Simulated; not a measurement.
A point defect in AlGaN2

All numbers below come from DFT PBE, scalar-relativistic, plane waves, PAW. Run with 420 eV cutoff, 2×2×2 k-mesh, Gaussian smearing of 0.01 eV, collinear spin in charge 0 alone.

Host crystal, relaxed:

```xyz
4
Lattice="3.1722 0.0000 0.0000 -1.5861 2.7472 0.0000 0.0000 0.0000 5.1428" Properties=species:S:1:pos:R:3 pbc="T T T"
Al    0.0000    0.0000    5.1392
Ga    1.5861    0.9157    2.5574
N     1.5861    0.9157    0.5743
N     0.0000    0.0000    3.2305
```

Supercell of 36 atoms, rows in host cell vectors: 2 1 -1; -1 -2 -1; -1 1 -1. Atoms relax at the host's cell, keeping the symmetry that the supercell leaves at the site. The cell is small, so energies carry finite-size errors of tenths of an eV. The host's Kohn–Sham gap is 2.69 eV. Atoms are taken from and returned to the elements' standard states. Charged cells are corrected for image charges with the computed static dielectric tensor (mean 9.7) and aligned with the host's potential at far atoms (alignment terms reach 0.10 eV; the program doubts the alignment in some charges, where it is up to 0.10 eV). No band-filling term is added, and the Fermi level counts from the host's valence band top.

The defect is an interstitial at (0.312, 0.625, 0.292) of the host cell.

| charge | E_f at the valence band top (eV) | over the neutral state (eV) | moment (μB) | largest move (Å) | atoms near the site |
| --- | --- | --- | --- | --- | --- |
| +1 | 0.95 | -1.97 | 0.00 | 0.86 | 2 N at 1.43 Å, 1 Al at 1.74 Å |
| 0 | 2.92 | 0.00 | 1.00 | 0.23 | 3 Ga at 2.01 Å, 3 N at 2.18 Å, 3 N at 2.42 Å |
| -1 | 4.51 | 1.59 | 0.00 | 0.40 | 3 Ga at 1.83 Å, 3 N at 2.33 Å, 3 N at 2.37 Å |

Among the charges computed the stable one is +1 at the valence band top, changing to -1 at 1.78 eV. Other sites of the defect weren't tried.

Task: Which element is it? Judge by the nearest distance in charge 0 and covalent radii.
A. Rb
B. H
C. I
D. Pb
E. Ir

Result: B. The nearest neighbour is Ga at 2.01 Å, and the summed covalent radii with Ga are 1.53 Å for H, 2.61 Å for I, 2.63 Å for Ir, 2.68 Å for Pb, 3.42 Å for Rb, so H fits best. Bonds can miss such sums by a tenth of an ångström or more.

Timing: 8 of the runs behind this took 1.9 to 72 s of wall time each (median 16 s), on 1 to 4 threads of Intel Xeon 6975P-C (Granite Rapids), where recorded. For example: PBE single point (36 atoms), 3.7 s on 4 threads; PBE relaxation (3 runs, 37 atoms), 28 to 72 s each on 4 threads. Launch command of the longest: `dft run input.yaml --threads 4 --pin off --max-ram 8192MiB --backend cpu --events-out ev --progress --plain --runs-dir out`. This isn't a like-for-like benchmark. Some machines were shared, and the program was a development build.
